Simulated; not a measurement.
Runs of the program on Cu2Se (Berzelianite). Symmetry: F-43m, No. 216, cubic system. The conventional cell has a = 5.840 Å, b = 5.840 Å, c = 5.840 Å, α = 90.00°, β = 90.00°, γ = 90.00°. Se (site symmetry -43m) has 4 Cu at 2.53 Å as nearest neighbours. Cu (site symmetry -43m) has 4 Cu at 2.53 Å as nearest neighbours. Cu (site symmetry -43m) is surrounded by 4 Se at 2.53 Å and 4 Cu at 2.53 Å.

```csv
task,level,potentials or basis,spin,U,cell,cutoff (eV),smearing,double counting,hubbard projectors,other keys,gap on the mesh (eV),pressure (GPa),largest force (eV/Å)
single point,RPBE+D3(BJ),SPMS NC,off,-,as given,952,methfessel-paxton 0.1 eV,-,-,-,none,-19.3,-
single point,LDA,JTH PAW LDA,off,-,as given,1350,methfessel-paxton 0.1 eV,-,-,-,none,-9.9,-
electron localisation function,r2SCAN+rVV10,built-in PAW,off,-,"atoms moved at random, drawn with an rms of 0.02 Å",500,gaussian 0.05 eV,-,-,-,none,-5.9,0.11
atomic charges,SVWN5,built-in PAW,"SOC, no magnetisation",-,"atoms moved at random, drawn with an rms of 0.15 Å",420,gaussian 0.1 eV,-,-,-,none,-9.6,0.32
density of states,r2SCAN+U,built-in PAW,"SOC, no magnetisation",Cu d U = 3.5 eV,as given,500,gaussian 0.05 eV,amf,ortho-atomic (the default),-,none,(a),-
single point,LDA+D3(BJ)-ATM+U,built-in PAW,"SOC, no magnetisation",Cu d U = 1.0 eV,volume scaled by 0.92,420,gaussian 0.05 eV,fll,all-electron-ortho-atomic,hamiltonian.dispersion = d3bjatm; scf.lower_state_search = light,none,-7.3,-
```

Alike in all rows: k mesh 8 × 8 × 8.

Fill in the values left out.

(a) -4.5.

Caveats: the PAW data sets come from PBE, with cores solved anew for the run's functional, which leaves a small shift of forces and pressure (some runs); pairwise dispersion overbinds metals, which lowers pressure and volume (some runs); U without spin polarisation on a metal has little footing (some runs); the potentials were made for another functional, which shifts forces and pressure (some runs); so large a pressure means that the cell lies far from this level's equilibrium, or that cutoff or potentials fall short (some runs); the dispersion damping was fitted for another functional or another form of the correction (some runs).

A k mesh can miss the band edges, and rows without SOC leave out spin-orbit coupling on Se.

A gap of «none» marks a metal or a gap under the smearing width.

The runs don't all hold the same shells in valence.

Cost: 6 timed runs behind this (inputs of 3 atoms) needed 5 to 93 s of wall time each (median 28 s), on 2 threads of Intel Xeon 6975P-C (Granite Rapids). Among them: RPBE+D3(BJ) single point, 5 s; LDA single point, 6.6 s. Launch command: `dft run input.yaml --threads 2 --pin off --max-ram 5120MiB --backend cpu --events-out ev --progress --plain --runs-dir out`. Each time covers all that its run computed. The hosts were shared, and the program was a development build.
